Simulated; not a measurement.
**Sn$_{4}$Au (Ccce)**

Level of theory: DFT PBE, scalar-relativistic, plane waves, PAW.

Plane waves to 420 eV, a k mesh through Γ of 6×6×6 on the computed 10-atom cell and Gaussian smearing (0.10 eV); no spin polarisation.

The structure is relaxed at this level of theory with its symmetry kept. Whether it is the stable form of this composition wasn't checked.

```yaml
crystal:
  lattice:
    - [3.31825, -6.02106, 0.00000]
    - [3.31825, 6.02106, 0.00000]
    - [0.00000, 0.00000, 6.60358]
  atoms:
    - { symbol: Sn, position: [0.46533, 0.20532, 0.83365] }
    - { symbol: Sn, position: [0.53467, 0.79468, 0.83365] }
    - { symbol: Sn, position: [0.96533, 0.70532, 0.66635] }
    - { symbol: Sn, position: [0.79468, 0.53467, 0.16635] }
    - { symbol: Sn, position: [0.70532, 0.96533, 0.33365] }
    - { symbol: Sn, position: [0.20532, 0.46533, 0.16635] }
    - { symbol: Sn, position: [0.29468, 0.03467, 0.33365] }
    - { symbol: Sn, position: [0.03467, 0.29468, 0.66635] }
    - { symbol: Au, position: [0.00000, 0.00000, 0.00000] }
    - { symbol: Au, position: [0.50000, 0.50000, 0.50000] }
```

* Space group: Ccce (No. 68)
* Volume per atom: 26.39 Å³
* Formation energy from the elements' standard states (uncorrected): -0.072 eV/atom
* Kohn–Sham band gap: none (metal)
* Density of states at the Fermi level: 5.41 states/eV per cell
* Löwdin character within 0.5 eV of the Fermi level: Sn 5p 74 %, Sn 5s 16 %, unprojected 4 %
* Bader charges (e): Sn (8 in the cell) 0.24, Au (2 in the cell) -0.96

Spin-orbit coupling is left out, which matters for the bands of heavy elements.

Cost: 1 run of about 7 core-minutes, on Intel Xeon Platinum 8259CL (Skylake/Cascade Lake) (shared hosts).